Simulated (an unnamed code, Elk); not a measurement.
# Do two all-electron codes agree on InRh?

```
In Rh
1.0
     3.19600    0.00000    0.00000
     0.00000    3.19600    0.00000
     0.00000    0.00000    3.19600
In Rh
1 1
Direct
  0.50000 0.50000 0.50000
  0.00000 0.00000 0.00000
```

Atoms are numbered in the order listed.

The geometry is COD entry 1539275, unchecked; take it as a test cell.

No spin–orbit coupling, which matters for the heavy atoms here.

Methods: DFT, PBE, all-electron LAPW, scalar-relativistic (unnamed code); DFT, PBE, all-electron APW+lo, Dirac cores, scalar-relativistic bands (Elk 11.2.3 with local patches).

For LAPW: a Γ-centred 10×10×10 k mesh, Fermi–Dirac smearing of 0.03 eV, basis error target 1 meV/atom, no spin polarisation. Elk uses a Γ-centred 9×9×9 k mesh, Fermi–Dirac smearing of 0.0272 eV, R·Kmax = 8 on the mean sphere radius, lmax = 10.

Levels are in eV from the Fermi level of each run, named by the unnamed code's filling and matched by band index.

(1) Give the gap or its absence and band levels at some symmetry points as each program finds them.

(2) How closely do the listed levels (all under 8 eV) agree, and where least?

Results:

(1) Gap: none: bands cross the Fermi level, a metal.
| quantity | unnamed code | Elk | difference |
| --- | --- | --- | --- |
| third level below zero at X (0.000, 0.500, 0.000) | -2.668 | -2.683 | -0.015 |
| highest filled level at X (0.000, 0.500, 0.000) | -1.386 | -1.393 | -0.007 |
| lowest empty level at X (0.000, 0.500, 0.000) | 0.007 | -0.006 | -0.013 |
| third level below zero at R (0.500, 0.500, 0.500) | -4.826 | -4.850 | -0.024 |
| highest filled level at R (0.500, 0.500, 0.500) | -0.500 | -0.521 | -0.021 |
| lowest empty level at R (0.500, 0.500, 0.500) | 0.267 | 0.265 | -0.002 |
| third empty level at R (0.500, 0.500, 0.500) | 4.252 | 4.228 | -0.024 |
| third level below zero at Γ (0.000, 0.000, 0.000) | -1.271 | -1.292 | -0.021 |
| lowest empty level at Γ (0.000, 0.000, 0.000) | 4.560 | 4.586 | +0.026 |

(2) On average within 17 meV; the largest difference is 26 meV, for the lowest empty level at Γ (0.000, 0.000, 0.000). Mesh, smearing or basis can differ between the runs, so the differences give a measure of numerical error and don't rank the programs.

Wall-clock times with 2 atoms in the input: unnamed code, 41 s, on one thread (processor not recorded). The unnamed code was a development build.
